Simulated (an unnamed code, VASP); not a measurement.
## In2Se3: VASP beside the unnamed code

```
In Se
1.0
     3.97541    0.00000    0.00000
     1.98610    3.44403    0.00000
     0.01644    0.02833    9.86408
In Se
2 3
Direct
  0.67465 0.65325 0.19312
  0.33610 0.33264 0.81564
  0.67942 0.67151 0.67477
  0.33068 0.33284 0.32252
  0.01350 0.98423 0.00166
```

Change from the starting cell: atoms moved at random, drawn with an rms of 0.05 Å.

Alike in both runs: task single point; functional PBE; k mesh 8 × 8 × 3; occupations fermi-dirac, width 0.05 eV; no spin polarisation.

|  | VASP | unnamed code |
| --- | --- | --- |
| version | VASP 6.6.1 | unnamed code |
| potentials or method | VASP PAW PBE potentials, release 64 (In_d, Se) | unnamed-code PAW |
| plane-wave cutoff (eV) | 520 | 420 |
| valence electrons in the cell | 44 | 74 |

VASP gave:

| Quantity | Value |
| --- | --- |
| gap on the k mesh at the Fermi level (eV) | 0.16 |
| least direct gap on the mesh (eV) | 0.53 |
| pressure (GPa) | 1.9 |
| largest component of the traceless stress (GPa) | 0.48 |
| rms of the force components (eV/Å) | 0.231 |

Estimate the unnamed code's values.

gap on the k mesh at the Fermi level (eV): 0.18; least direct gap on the mesh (eV): 0.54; pressure (GPa): 1.8; largest component of the traceless stress (GPa): 0.48; rms of the force components (eV/Å): 0.230.

Atom by atom the forces differ by 0.003 eV/Å (rms over components). The two sets of potentials don't hold the same shells in valence.

Caveats: spin-orbit coupling is left out, which moves the levels of the heavy elements; an odd mesh through Γ misses points on the zone boundary, where band edges often lie (VASP); odd divisions of the mesh miss points on the zone boundary, where band edges often lie, so the gap on the mesh can be too wide (unnamed code).

How long it took:

|  | VASP | unnamed code |
| --- | --- | --- |
| wall time | not given | 23 s |
| run on | 1 core | 2 threads |
| processor | Intel Xeon Platinum 8259CL (Skylake/Cascade Lake) | Intel Xeon at 2.7 GHz |
| launch command | `mpirun -np 1 vasp_std > vasp.out` | `dft run input.yaml --threads 2 --pin off --max-ram 5120MiB --backend cpu --events-out ev --progress --plain --runs-dir out` |

Each run was timed once on a host shared with other jobs, which can slow it. A time includes anything else that the run computed. The unnamed code was a development build.
